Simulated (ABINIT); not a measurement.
# HgS (Fm-3m) in ABINIT: settings compared, part 3 of 3

ABINIT 10.8.3 (patched build).

## (5) Band structure, PBE

Input file run.abi:

```
ndtset 2

pp_dirpath "./"
pseudos "Hg.GGA_PBE-JTH.xml, S.GGA_PBE-JTH.xml"

acell 3.9467377124 3.9467377124 3.9467377124 Angstrom
rprim
     0.0000000000     0.7071067812     0.7071067812
     0.7071067812     0.0000000000     0.7071067812
     0.7071067812     0.7071067812     0.0000000000
ntypat 2
znucl 80 16
natom 2
typat 1 2
xcart
     0.0000000000     0.0000000000     0.0000000000
     2.7907650000     2.7907650000     2.7907650000 Angstrom

ecut 20.0
pawecutdg 40.0

ixc 11

occopt 3
tsmear 0.05 eV

nstep 100

iomode 3
prtwf 0
prteig 0
prtebands 0
prtden1 1
prtvha1 1
prtvclmb1 1
prtpot1 1

kptopt1 1
ngkpt1 8 8 8
nshiftk1 1
shiftk1 0.0 0.0 0.0
nband1 13
tolvrs1 1.0e-9

iscf2 -2
getden2 1
nband2 17
nbdbuf2 2
tolwfr2 1.0e-12
kptopt2 -9
ndivsm2 6
prteig2 1
prtvol2 -3
kptbounds2
     0.0000000000     0.0000000000     0.0000000000
     0.5000000000     0.0000000000     0.5000000000
     0.5000000000     0.2500000000     0.7500000000
     0.3750000000     0.3750000000     0.7500000000
     0.0000000000     0.0000000000     0.0000000000
     0.5000000000     0.5000000000     0.5000000000
     0.6250000000     0.2500000000     0.6250000000
     0.5000000000     0.2500000000     0.7500000000
     0.5000000000     0.5000000000     0.5000000000
     0.3750000000     0.3750000000     0.7500000000
```

Potentials or basis: JTH PAW PBE v2.0.

The run is started by

```sh
> abinit run.abi > log 2>&1
```

run.abo:

```text
.Version 10.8.3 of ABINIT
 DATASET    1 : space group Fm -3 m (#225); Bravais cF (face-center cubic)
================================================================================
 Values of the parameters that define the memory need for DATASET  1.
     intxc =       0    ionmov =       0      iscf =      17    lmnmax =      18
     lnmax =       6     mgfft =      30  mpssoang =       3    mqgrid =    3001
     natom =       2  nloc_mem =       2    nspden =       1   nspinor =       1
    nsppol =       1      nsym =      48    n1xccc =       1    ntypat =       2
    occopt =       3   xclevel =       2
       mpw =        1283          nfft =       27000          nkpt =          29
 PAW method is used; the additional fine FFT grid is defined by:
   mgfftf=        45    nfftf =     91125
================================================================================
================================================================================

 DATASET    2 : space group Fm -3 m (#225); Bravais cF (face-center cubic)
================================================================================
 Values of the parameters that define the memory need for DATASET  2.
     intxc =       0    ionmov =       0      iscf =      -2    lmnmax =      18
     lnmax =       6     mgfft =      30  mpssoang =       3    mqgrid =    3001
     natom =       2  nloc_mem =       2    nspden =       1   nspinor =       1
    nsppol =       1      nsym =      48    n1xccc =       1    ntypat =       2
    occopt =       3   xclevel =       2
       mpw =        1279          nfft =       27000          nkpt =         103
 PAW method is used; the additional fine FFT grid is defined by:
   mgfftf=        45    nfftf =     91125
================================================================================
================================================================================

--------------------------------------------------------------------------------
------------- Echo of variables that govern the present computation ------------
--------------------------------------------------------------------------------
 -outvars: echo values of preprocessed input variables --------
            acell      7.4582533672E+00  7.4582533672E+00  7.4582533672E+00 Bohr
              amu      2.00590000E+02  3.20660000E+01
             ecut      2.00000000E+01 Hartree
           getden1          0
           getden2          1
             iscf1         17
             iscf2         -2
              ixc          11
           jdtset        1    2
           kptopt1          1
           kptopt2         -9
         kptrlatt        8    0    0      0    8    0      0    0    8
          kptrlen1     5.96660269E+01
          kptrlen2     3.00000000E+01
            natom           2
            nband1         13
            nband2         17
           nbdbuf1          0
           nbdbuf2          2
           ndtset           2
           ndivsm1          0
           ndivsm2          6
            ngfft          30      30      30
          ngfftdg          45      45      45
             nkpt1         29
             nkpt2        103
            nstep         100
             nsym          48
           ntypat           2
           occopt           3
        pawecutdg      4.00000000E+01 Hartree
         pawxcdev           0
        prtebands           0
           prteig1          0
           prteig2          1
[... 289 lines left out ...]
  4.76E-12
[... 696 lines left out ...]
 Non-SCF case, kpt  102 (  0.38750  0.38750  0.72500), residuals and eigenvalues=
  7.60E-13  8.50E-13  9.03E-13  6.42E-13  8.15E-13  9.59E-13  7.93E-13  2.92E-13
  3.12E-13  6.46E-13  5.84E-13  7.75E-13  8.39E-13  6.76E-13  5.28E-13  4.00E-09
  9.51E-06
 -2.8077E-01 -7.4226E-02 -7.1385E-02 -5.9918E-02 -4.9375E-02 -4.2279E-02
  9.4119E-03  4.1580E-02  1.1616E-01  2.0446E-01  3.9296E-01  4.5258E-01
  4.6111E-01  5.5100E-01  6.1056E-01  7.0654E-01  7.6095E-01
 Non-SCF case, kpt  103 (  0.37500  0.37500  0.75000), residuals and eigenvalues=
  9.08E-13  9.93E-13  9.09E-13  8.82E-13  5.48E-13  2.54E-13  5.84E-13  3.52E-13
  4.69E-13  9.70E-13  8.90E-13  8.91E-13  4.89E-13  9.95E-13  8.33E-13  1.83E-10
  1.18E-04
 -2.8129E-01 -7.2964E-02 -6.9532E-02 -5.8160E-02 -4.8976E-02 -3.9690E-02
  1.5827E-02  3.1633E-02  1.0983E-01  1.9411E-01  3.9879E-01  4.5824E-01
  4.7248E-01  5.4544E-01  6.1644E-01  7.0587E-01  7.6424E-01

--- !ResultsGS
iteration_state: {dtset: 2, }
comment   : Summary of ground state results
lattice_vectors:
- [  0.0000000,   5.2737815,   5.2737815, ]
- [  5.2737815,   0.0000000,   5.2737815, ]
- [  5.2737815,   5.2737815,   0.0000000, ]
lattice_lengths: [   7.45825,    7.45825,    7.45825, ]
lattice_angles: [ 60.000,  60.000,  60.000, ] # degrees, (23, 13, 12)
lattice_volume:   2.9335696E+02
convergence: {deltae:  0.000E+00, res2:  0.000E+00, residm:  9.998E-13, diffor:  0.000E+00, }
etotal    :  -5.25414319E+01
entropy   :   0.00000000E+00
fermie    :   1.63841561E-01
cartesian_stress_tensor: null
pressure_GPa: null
xred      :
- [  0.0000E+00,   0.0000E+00,   0.0000E+00, Hg]
- [  5.0000E-01,   5.0000E-01,   5.0000E-01,  S]
cartesian_forces: null
force_length_stats: {min: null, max: null, mean: null, }
...

 Integrated electronic density in atomic spheres:
 ------------------------------------------------
 Atom  Sphere_radius  Integrated_density
    1        2.40020          9.86855448
    2        1.90380          3.48548845

================================================================================

 ----iterations are completed or convergence reached----

 Mean square residual over all n,k,spin=   67.396E-14; max=  99.980E-14
 reduced coordinates (array xred) for    2 atoms
       0.000000000000      0.000000000000      0.000000000000
       0.500000000000      0.500000000000      0.500000000000

 cartesian coordinates (angstrom) at end:
    1      0.00000000000000     0.00000000000000     0.00000000000000
    2      2.79076500005582     2.79076500005582     2.79076500005582
 length scales=  7.458253367228  7.458253367228  7.458253367228 bohr
              =  3.946737712400  3.946737712400  3.946737712400 angstroms
 Eigenvalues (hartree) for nkpt= 103  k points:
 kpt#   1, nband= 17, wtk=  1.00000, kpt=  0.0000  0.0000  0.0000 (reduced coord)
  -0.31954   -0.06265   -0.06265   -0.06265   -0.06243   -0.06243    0.11883    0.11883
   0.11883    0.13093    0.51489    0.51489    0.51489    0.56509    0.56567    0.56567
   0.56567
 kpt#   2, nband= 17, wtk=  1.00000, kpt=  0.0294  0.0000  0.0294 (reduced coord)
  -0.31917   -0.06294   -0.06273   -0.06258   -0.06258   -0.06238    0.10792    0.11861
   0.11861    0.14350    0.51050    0.51189    0.51189    0.54952    0.57015    0.57015
   0.57072
 kpt#   3, nband= 17, wtk=  1.00000, kpt=  0.0588  0.0000  0.0588 (reduced coord)
  -0.31810   -0.06441   -0.06296   -0.06237   -0.06237   -0.06223    0.09444    0.11795
   0.11795    0.16184    0.50077    0.50521    0.50521    0.51895    0.58124    0.58124
   0.58415
 kpt#   4, nband= 17, wtk=  1.00000, kpt=  0.0882  0.0000  0.0882 (reduced coord)
  -0.31635   -0.06672   -0.06334   -0.06202   -0.06202   -0.06198    0.08264    0.11681
   0.11681    0.18130    0.48589    0.48960    0.49789    0.49789    0.59577    0.59577
   0.60145
 kpt#   5, nband= 17, wtk=  1.00000, kpt=  0.1176  0.0000  0.1176 (reduced coord)
[... 381 lines left out ...]
   0.13049    0.22833    0.37062    0.43441    0.44345    0.56764    0.60583    0.68401
   0.72749
 kpt# 101, nband= 17, wtk=  1.00000, kpt=  0.4000  0.4000  0.7000 (reduced coord)
  -0.28035   -0.07609   -0.07331   -0.06242   -0.04976   -0.04520    0.00234    0.05640
   0.12311    0.21586    0.38353    0.44743    0.44818    0.55886    0.60716    0.69860
   0.74361
 kpt# 102, nband= 17, wtk=  1.00000, kpt=  0.3875  0.3875  0.7250 (reduced coord)
  -0.28077   -0.07423   -0.07139   -0.05992   -0.04937   -0.04228    0.00941    0.04158
   0.11616    0.20446    0.39296    0.45258    0.46111    0.55100    0.61056    0.70654
   0.76095
 kpt# 103, nband= 17, wtk=  1.00000, kpt=  0.3750  0.3750  0.7500 (reduced coord)
  -0.28129   -0.07296   -0.06953   -0.05816   -0.04898   -0.03969    0.01583    0.03163
   0.10983    0.19411    0.39879    0.45824    0.47248    0.54544    0.61644    0.70587
   0.76424

== END DATASET(S) ==============================================================
================================================================================

 -outvars: echo values of variables after computation  --------
            acell      7.4582533672E+00  7.4582533672E+00  7.4582533672E+00 Bohr
           etotal1    -5.2541431886E+01
            fcart1    -0.0000000000E+00 -0.0000000000E+00 -0.0000000000E+00
                      -0.0000000000E+00 -0.0000000000E+00 -0.0000000000E+00
            rprim      0.0000000000E+00  7.0710678120E-01  7.0710678120E-01
                       7.0710678120E-01  0.0000000000E+00  7.0710678120E-01
                       7.0710678120E-01  7.0710678120E-01  0.0000000000E+00
           strten1     1.8106177939E-05  1.8106177939E-05  1.8106177939E-05
                       0.0000000000E+00  0.0000000000E+00  0.0000000000E+00
           xangst      0.0000000000E+00  0.0000000000E+00  0.0000000000E+00
                       2.7907650001E+00  2.7907650001E+00  2.7907650001E+00
             xred      0.0000000000E+00  0.0000000000E+00  0.0000000000E+00
                       5.0000000000E-01  5.0000000000E-01  5.0000000000E-01
 Calculation completed.
```

Wall time 2.4 min (1 thread of Arm Neoverse N1, shared host); peak memory 0.13 GiB.

What came out:

| Quantity | Value |
| --- | --- |
| Free energy | -1429.7252 eV |
| Pressure | -0.5 GPa |
| Band gap on the k mesh | none (metal or under the smearing width) |
| Valence electrons inside the program's atomic spheres | Hg 9.87; S 3.49 |

Levels at the corners of the path, in eV from the Fermi level:
```
point  band 6  band 7  band 8  band 9  band 10  band 11  band 12  band 13
    Γ   -6.16   -1.22   -1.22   -1.22    -0.90     9.55     9.55     9.55
    X   -5.17   -4.31   -2.44   -2.44    -1.64     6.70     8.98    10.52
    W   -5.35   -3.58   -3.22   -3.22     2.14     6.31     7.38     7.38
    K   -5.54   -4.03   -3.60   -1.47     0.82     6.39     8.01     8.40
    Γ   -6.16   -1.22   -1.22   -1.22    -0.90     9.55     9.55     9.55
    L   -5.84   -4.83    0.11    0.11     3.19     4.71     5.61     5.61
    U   -5.54   -4.03   -3.60   -1.47     0.82     6.39     8.01     8.40
    W   -5.35   -3.58   -3.22   -3.22     2.14     6.31     7.38     7.38
    L   -5.84   -4.83    0.11    0.11     3.19     4.71     5.61     5.61
    K   -5.54   -4.03   -3.60   -1.47     0.82     6.39     8.01     8.40
```

Caveat: spin-orbit coupling is left out, which moves the levels of the heavy elements.

## (6) Band structure, PBE

run.abi, as its differences from that of step 5:

```diff
@@ -3,5 +3,5 @@
 pp_dirpath "./"
-pseudos "Hg.GGA_PBE-JTH.xml, S.GGA_PBE-JTH.xml"
+pseudos "Hg.upf, S.upf"
 
-acell 3.9467377124 3.9467377124 3.9467377124 Angstrom
+acell 7.4582533622 7.4582533622 7.4582533622
 rprim
@@ -14,8 +14,7 @@
 typat 1 2
-xcart
+xred
      0.0000000000     0.0000000000     0.0000000000
-     2.7907650000     2.7907650000     2.7907650000 Angstrom
+     0.5000000000     0.5000000000     0.5000000000
 
-ecut 20.0
-pawecutdg 40.0
+ecut 33.0
 
@@ -36,2 +35,3 @@
 prtpot1 1
+prtelf1 1
 
@@ -41,4 +41,4 @@
 shiftk1 0.0 0.0 0.0
-nband1 13
-tolvrs1 1.0e-9
+nband1 17
+tolvrs1 1.0e-10
 
@@ -46,3 +46,3 @@
 getden2 1
-nband2 17
+nband2 21
 nbdbuf2 2
@@ -50,3 +50,3 @@
 kptopt2 -9
-ndivsm2 6
+ndivsm2 5
 prteig2 1
```

Potentials or basis: PseudoDojo NC SR PBE v0.5 standard.

The run is started by

```sh
> abinit run.abi > log 2>&1
```

Wall time 3.5 min (1 thread of Arm Neoverse N1, shared host); peak memory 0.14 GiB.

It converged, with:

```yaml
Free_energy: -4833.3307 eV
Pressure: -0.7 GPa
Band_gap_on_the_k_mesh: none (metal or under the smearing width)
Valence_electrons_inside_the_program's_atomic_spheres: Hg 16.53; S 3.82
```

Levels at the corners of the path, in eV from the Fermi level:
```
point  band 10  band 11  band 12  band 13  band 14  band 15  band 16  band 17
    Γ    -6.15    -1.24    -1.24    -1.24    -0.89     9.55     9.55     9.55
    X    -5.16    -4.31    -2.45    -2.45    -1.63     6.70     8.96    10.51
    W    -5.34    -3.58    -3.21    -3.21     2.14     6.31     7.35     7.35
    K    -5.53    -4.02    -3.59    -1.47     0.83     6.38     7.98     8.40
    Γ    -6.15    -1.24    -1.24    -1.24    -0.89     9.55     9.55     9.55
    L    -5.83    -4.82     0.11     0.11     3.18     4.71     5.61     5.61
    U    -5.53    -4.02    -3.59    -1.47     0.83     6.38     7.98     8.40
    W    -5.34    -3.58    -3.21    -3.21     2.14     6.31     7.35     7.35
    L    -5.83    -4.82     0.11     0.11     3.18     4.71     5.61     5.61
    K    -5.53    -4.02    -3.59    -1.47     0.83     6.38     7.98     8.40
```

Caveat: spin-orbit coupling is left out, which moves the levels of the heavy elements.

## (7) The runs side by side

| task | level | potentials or basis | cutoff (eV) | fine-grid cutoff | gap on the mesh (eV) | pressure (GPa) |
| --- | --- | --- | --- | --- | --- | --- |
| equation of state | LDA | JTH PAW LDA v2.0 | 707 | 1306.15 eV | - | - |
| equation of state | BP86 | JTH PAW PBE v2.0 | 544 | 1088.46 eV | - | - |
| equation of state | SOGGA | JTH PAW PBE v2.0 | 544 | 1088.46 eV | - | - |
| band structure | PBE | JTH PAW PBE v2.0 | 544 | 1088.46 eV | none | -0.5 |
| band structure | PBE | PseudoDojo NC SR PBE v0.5 standard | 898 | - | none | -0.7 |

Alike in all rows: no spin polarisation; cell as given; k mesh 8 × 8 × 8; smearing fermi-dirac 0.05 eV.

Caveats: pressures at fixed basis lie under the slope of the energies (some runs); the PAW data sets were made with another functional, which shifts forces and pressure a little (some runs); spin-orbit coupling is left out, which moves the levels of the heavy elements (some runs).

Total energies depend on the potentials used, so only differences within one code and one set of settings carry meaning.
